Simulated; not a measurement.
A run of the program is set up as follows.

The input input.yaml:

```yaml
crystal:
  lattice:
    - [3.375, 0.0, 0.0]
    - [0.0, 3.375, 0.0]
    - [0.0, 0.0, 9.832]
  atoms:
    - { symbol: Ta, position: [0.0, 0.5, 0.9224] }
    - { symbol: Ta, position: [0.5, 0.0, 0.0776] }
    - { symbol: Ta, position: [0.0, 0.5, 0.2447] }
    - { symbol: Ta, position: [0.5, 0.0, 0.7553] }
    - { symbol: Se, position: [0.0, 0.5, 0.6335] }
    - { symbol: Se, position: [0.5, 0.0, 0.3665] }
hamiltonian:
  xc: r2scan
  pseudopotentials: { kind: paw }
kpoints:
  mp_grid: { grid: [8, 8, 3] }
scf:
  occupations: { method: fermi_dirac, width: 0.05 }
output:
  forces: true
  stress: true
  eigenvalues: true
  write_density: true
  write_potential: true
  elf: true
  volumetric_format: npy
relax:
  f_tol: 0.01
  max_steps: 40
  cell: { stress_tol: 0.05 }
```

Potentials or basis: built-in PAW.

Command:

```console
$ dft run input.yaml --threads 2 --pin off --max-ram 5632MiB --backend cpu --events-out ev --progress --plain --runs-dir out
```

Q: Predict the space group after relaxing (to 0.05 Å).

A: P4/nmm (No. 129).

Q: Estimate the relaxed volume.

A: 19.46 Å³/atom.

Forces on the atoms (eV/Å):
```
Ta   0.000  0.000 -0.002
Ta   0.000  0.000  0.002
Ta   0.000  0.000  0.000
Ta   0.000  0.000  0.000
Se   0.000  0.000  0.000
Se   0.000  0.000  0.000
```

Caveat: the plane-wave basis is chosen anew once the cell has moved, so the energies of steps on either side of that aren't comparable; the PAW data sets come from PBE, with cores solved anew for the run's functional, which leaves a small shift of forces and pressure. The run has no spin-orbit coupling, so splittings on Ta are missing.

The r2SCAN cell relaxation behind this (6 atoms in its input) needed 3.5 min on 2 threads of Intel Xeon at 2.5 GHz (Skylake/Cascade Lake), with a peak memory of 0.73 GiB. The host was shared, so the time is rough. The program was a development build.
